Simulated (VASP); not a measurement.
# HfO2 (Fm-3m) in VASP: further runs

Runs on HfO2. Level: r2SCAN. Tasks: single point, relaxation of cell and atoms.

All numbers are computed with VASP 6.6.1; they aren't measurements. Logs are shortened: lines on timing, memory, paths and dates and some standing lists are left out, and cuts for length are marked.

## Step 1: The crystal as given

It takes space group Fm-3m (No. 225, cubic). The conventional cell has a = 5.098 Å, b = 5.098 Å, c = 5.098 Å, α = 90.00°, β = 90.00°, γ = 90.00°. Around Hf (site symmetry m-3m) lie 8 O at 2.21 Å. Around O (site symmetry -43m) lie 4 Hf at 2.21 Å.

Measurements of this composition are mostly on another form, of space group No. 14.

## Step 2: Single point, r2SCAN (relaxed again under DFT r2SCAN, scalar-relativistic, plane waves, PAW)

Contents of POSCAR:

```
HfO2
1.0
    0.0000000000      2.5291823189      2.5291823189
    2.5291823189      0.0000000000      2.5291823189
    2.5291823189      2.5291823189      0.0000000000
Hf O
1 2
Direct
    0.0000000000      0.0000000000      0.0000000000
    0.2500000000      0.2500000000      0.2500000000
    0.7500000000      0.7500000000      0.7500000000
```

Contents of INCAR.step1:

```
PREC = Accurate ; ENCUT = 520
ISMEAR = 0 ; SIGMA = 0.02
LREAL = F ; LASPH = T
NELM = 100 ; NBANDS = 18
GGA = PE ; ALGO = Normal
EDIFF = 1E-4 ; LWAVE = T
LCHARG = F
```

Contents of INCAR.step2:

```
PREC = Accurate ; ENCUT = 520
EDIFF = 1E-6 ; ISMEAR = 0
SIGMA = 0.02 ; LREAL = F
LASPH = T ; NELM = 100
ALGO = Normal ; ISIF = 2
LWAVE = F ; LCHARG = T
METAGGA = R2SCAN ; LMIXTAU = T
LELF = T ; LVHAR = T
NBANDS = 18 ; ISTART = 1
```

Contents of KPOINTS:

```
Automatic mesh
0
Gamma
  8 8 8
```

Potentials or basis: VASP PAW PBE potentials, release 64 (Hf_pv, O).

On the command line:

```console
$ cat potpaw_PBE.64/Hf_pv/POTCAR potpaw_PBE.64/O/POTCAR > POTCAR
$ cp INCAR.step1 INCAR
$ mpirun -np 1 vasp_std > vasp.out
$ cp INCAR.step2 INCAR
$ mpirun -np 1 vasp_std > vasp.out
```

OUTCAR:

```text
PREC = Accurate
   ENCUT = 520
   EDIFF = 1E-6
   ISMEAR = 0
   LREAL = F
   LASPH = T
   NELM = 100
   ISIF = 2
   METAGGA = R2SCAN
   ISTART = 1

 ion  position               nearest neighbor table
   1  0.000  0.000  0.000-   3 2.19   3 2.19   3 2.19   2 2.19   2 2.19   2 2.19   3 2.19   2 2.19

   2  0.250  0.250  0.250-   1 2.19   1 2.19   1 2.19   1 2.19
   3  0.750  0.750  0.750-   1 2.19   1 2.19   1 2.19   1 2.19

  LATTYP: Found a face centered cubic cell.
 ALAT       =     5.0583646378

  Lattice vectors:

 A1 = (   0.0000000000,   2.5291823189,   2.5291823189)
 A2 = (   2.5291823189,   0.0000000000,   2.5291823189)
 A3 = (   2.5291823189,   2.5291823189,   0.0000000000)

Analysis of symmetry for initial positions (statically):
=====================================================================
 Subroutine PRICEL returns:
 Original cell was already a primitive cell.

 Routine SETGRP: Setting up the symmetry group for a
 face centered cubic supercell.

 Subroutine GETGRP returns: Found 48 space group operations
 (whereof 48 operations were pure point group operations)
 out of a pool of 48 trial point group operations.

The static configuration has the point symmetry O_h .

Analysis of symmetry for dynamics (positions and initial velocities):
=====================================================================
 Subroutine PRICEL returns:
 Original cell was already a primitive cell.

 Routine SETGRP: Setting up the symmetry group for a
 face centered cubic supercell.

 Subroutine GETGRP returns: Found 48 space group operations
 (whereof 48 operations were pure point group operations)
 out of a pool of 48 trial point group operations.

The dynamic configuration has the point symmetry O_h .

 Subroutine INISYM returns: Found 48 space group operations
 (whereof 48 operations are pure point group operations),
 and found     1 'primitive' translations

----------------------------------------------------------------------------------------

                                     Primitive cell

  volume of cell :      32.3572

  direct lattice vectors                    reciprocal lattice vectors
     0.000000000  2.529182319  2.529182319    -0.197692352  0.197692352  0.197692352
     2.529182319  0.000000000  2.529182319     0.197692352 -0.197692352  0.197692352
     2.529182319  2.529182319  0.000000000     0.197692352  0.197692352 -0.197692352
[... 85 lines left out ...]
   NELM   =    100;   NELMIN=  2; NELMDL=  0     # of ELM steps
   EDIFF  = 0.1E-05   stopping-criterion for ELM
   LREAL  =      F    real-space projection
   EDIFFG = 0.1E-04   stopping-criterion for IOM
   NSW    =      0    number of steps for IOM
   IBRION =     -1    ionic relax: 0-MD 1-quasi-New 2-CG
   NFREE  =      0    steps in history (QN), initial steepest desc. (CG)
   ISIF   =      2    stress and relaxation
   ISYM   =      2    0-nonsym 1-usesym 2-fastsym
   POTIM  = 0.5000    time-step for ionic-motion
   TEBEG  =    0.0;   TEEND  =   0.0 temperature during run
   PSTRESS=    0.0 pullay stress
   NELECT =      22.0000    total number of electrons
   NUPDOWN=      -1.0000    fix difference up-down
   EMIN   =  10.00;   EMAX   =-10.00  energy-range for DOS
   EFERMI =   0.00;   METHOD = LEGACY
   ISMEAR =     0;   SIGMA  =   0.02  broadening in eV -4-tet -1-fermi 0-gaus
   EFERMI_NEDOS =   21; number of points for ismear=-14 and -15
   IALGO  =     38    algorithm
   IMIX   =      4    mixing-type and parameters
     AMIX     =   0.40;   BMIX     =  1.00
     AMIX_MAG =   1.60;   BMIX_MAG =  1.00
  volume/ion in A,a.u.               =      10.79        72.79
  Fermi-wavevector in a.u.,A,eV,Ry     =   1.439546  2.720348 28.195259  2.072293
  Thomas-Fermi vector in A             =   2.558390
   LORBIT       =      0    0 simple, 1 ext, 2 COOP (PROOUT), +10 PAW based schemes
   METAGGA = R2SCAN    functional components
   LHFCALC =     F    Hartree Fock is set to
   AEXX    =    0.0000 exact exchange contribution
   IVDW    =     0    specifies the selected vdW correction
   LEPSILON=     F    determine dielectric tensor
   LRPA    =     F    only Hartree local field effects (RPA)
 non-spin polarized calculation
 Gauss-broadening in eV      SIGMA  =   0.02
  energy-cutoff  :      520.00
  volume of cell :       32.36
 maximum number of plane-waves:       893
   NGX = 13   NGY = 13   NGZ = 13

 number of electron      21.9999992 magnetization

 Free energy of the ion-electron system (eV)
  ---------------------------------------------------
  ext. energy  EPLUGINS =         0.00000000
  ---------------------------------------------------
  free energy    TOTEN  =       -68.54744772 eV

  energy without entropy =      -68.54744772  energy(sigma->0) =      -68.54744772

 E-fermi :   4.1470     XC(G=0): -12.6183

 val. band max:        3.9683927395   @ k =   0.5000   0.5000   0.0000
 cond. band min:       8.2844468356   @ k =   0.5000   0.5000   0.0000
 fundamental gap:      4.3160540961
 Fermi energy:         4.1469605979

 k-point     1 :       0.0000    0.0000    0.0000
  band No.  band energies     occupation
      1     -26.6549      2.00000
      2     -26.6548      2.00000
      3     -26.6548      2.00000
      4     -15.8039      2.00000
      5     -12.7674      2.00000
      6      -1.5152      2.00000
[... 481 lines left out ...]
      5     -13.6540      2.00000
      6      -0.9771      2.00000
[... 10 lines left out ...]
     17      15.5812      0.00000
     18      16.6718      0.00000

 [... further k-points ...]

------------------------ aborting loop because EDIFF is reached ----------------------------------------

  FORCE on cell =-STRESS in cart. coord.  units (eV):
  Direction    XX          YY          ZZ          XY          YZ          ZX
  --------------------------------------------------------------------------------------
  -------------------------------------------------------------------------------------
  Total       -0.7949352     -0.7949352     -0.7949352      0.0000000      0.0000000      0.0000000
  in kB      -39.3615253    -39.3615253    -39.3615253      0.0000000      0.0000000      0.0000000
  external PRESSURE =     -39.3615253 kB  Pullay stress =       0.0000000 kB

 VOLUME and BASIS-vectors are now :
 -----------------------------------------------------------------------------
  energy-cutoff  :      520.00
  volume of cell :       32.36
      direct lattice vectors                 reciprocal lattice vectors
     0.000000000  2.529182319  2.529182319    -0.197692352  0.197692352  0.197692352
     2.529182319  0.000000000  2.529182319     0.197692352 -0.197692352  0.197692352
     2.529182319  2.529182319  0.000000000     0.197692352  0.197692352 -0.197692352

 POSITION                                       TOTAL-FORCE (eV/Angst)
 -----------------------------------------------------------------------------------
      0.00000      0.00000      0.00000        -0.000000      0.000000     -0.000000
      1.26459      1.26459      1.26459         0.000000      0.000000      0.000000
      3.79377      3.79377      3.79377        -0.000000     -0.000000     -0.000000
 -----------------------------------------------------------------------------------
    total drift:                                0.000000      0.000000      0.000000

  FREE ENERGIE OF THE ION-ELECTRON SYSTEM (eV)
  ---------------------------------------------------
  free  energy   TOTEN  =       -68.5474477243 eV

  energy  without entropy=      -68.5474477243  energy(sigma->0) =      -68.54744772
```

OUTCAR.step1:

```text
PREC = Accurate
   ENCUT = 520
   ISMEAR = 0
   LREAL = F
[... 731 lines left out ...]
      0.00000      0.00000      0.00000        -0.000000      0.000000      0.000000
      1.26459      1.26459      1.26459        -0.000000     -0.000000     -0.000000
      3.79377      3.79377      3.79377         0.000000      0.000000      0.000000
 -----------------------------------------------------------------------------------
    total drift:                                0.000000      0.000000      0.000000

  FREE ENERGIE OF THE ION-ELECTRON SYSTEM (eV)
  ---------------------------------------------------
  free  energy   TOTEN  =       -30.2460491317 eV

  energy  without entropy=      -30.2460491317  energy(sigma->0) =      -30.24604913
```

OSZICAR.step1:

```text
N       E                     dE             d eps       ncg     rms          rms(c)
DAV:   1     0.862751443673E+02    0.86275E+02   -0.12664E+04  1044   0.121E+03
DAV:   2    -0.321241122121E+02   -0.11840E+03   -0.11459E+03  1334   0.285E+02
DAV:   3    -0.359880058773E+02   -0.38639E+01   -0.38499E+01  1198   0.449E+01
DAV:   4    -0.360105358337E+02   -0.22530E-01   -0.22524E-01  1260   0.385E+00
DAV:   5    -0.360106772630E+02   -0.14143E-03   -0.14143E-03  1172   0.284E-01    0.486E+01
DAV:   6    -0.303708879499E+02    0.56398E+01   -0.20073E+01  1070   0.324E+01    0.420E+01
DAV:   7    -0.302817829194E+02    0.89105E-01   -0.66676E-01  1196   0.670E+00    0.293E+01
DAV:   8    -0.302671311520E+02    0.14652E-01   -0.27782E-01  1134   0.485E+00    0.959E+00
DAV:   9    -0.302458428780E+02    0.21288E-01   -0.66270E-02  1112   0.216E+00    0.263E+00
DAV:  10    -0.302460042028E+02   -0.16132E-03   -0.32793E-03  1160   0.440E-01    0.190E-01
DAV:  11    -0.302460491317E+02   -0.44929E-04   -0.16851E-04  1126   0.114E-01
   1 F= -.30246049E+02 E0= -.30246049E+02  d E =-.129593E-11
```

Wall time 34 s (1 thread of Intel Xeon 6975P-C (Granite Rapids), shared host); peak memory 0.17 GiB.

What came out:

| Quantity | Value |
| --- | --- |
| Free energy | -68.5474 eV |
| Pressure | -3.9 GPa |
| Band gap on the k mesh | 4.32 eV, direct |

Caveat: the PAW data sets were made with another functional, which shifts forces and pressure a little; spin-orbit coupling is left out, which moves the levels of the heavy elements. A k mesh can miss the band edges.

(Continued in part 2 of 2.)
